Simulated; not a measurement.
Crystal: MgTe.

```
Te Mg
1.0
     4.21429    0.00000    0.00000
    -2.10715    3.64969    0.00000
     0.00000    0.00000    6.86211
Te Mg
2 2
Cartesian
  2.1071 1.2166 5.1466
  0.0000 2.4331 1.7155
  0.0000 0.0000 0.0000
  0.0000 0.0000 3.4311
```

The cell comes from a database or a generator and needn't be the stable form of this composition.

Base run:

| Property | Result |
| --- | --- |
| Program | unnamed code |
| Functional | PBE0 |
| Potentials or basis | built-in PAW |
| Cutoff | 420 eV (not typed: the program's choice for these potentials) |
| k mesh | 6 × 6 × 4 |
| Occupations | fermi-dirac, width 0.05 eV |
| Spin | no spin polarisation |

Its results: band gap on the k mesh 2.14 eV, indirect (least direct gap 3.33 eV); pressure -0.5 GPa.

**Question.** The run is repeated on the same cell with these changes: functional from PBE0 to HSE06. What comes out?

**Answer.** Band gap on the k mesh 1.49 eV, indirect (least direct gap 2.70 eV); pressure -0.6 GPa.

Caveats: spin-orbit coupling is left out, which moves the levels of the heavy elements; the PAW data sets come from PBE, with cores solved anew for the run's functional, which leaves a small shift of forces and pressure; the thresholds are loose for stress.

Wall-clock times with 4 atoms in the input: HSE06 band structure, 97 s; PBE0 band structure, 2.1 min. They ran on one NVIDIA H100 GPU, with 2 threads of AMD EPYC 7R13 (Zen 3). Each time covers all that its run computed. The hosts were shared, so the times are rough. The program was a development build.
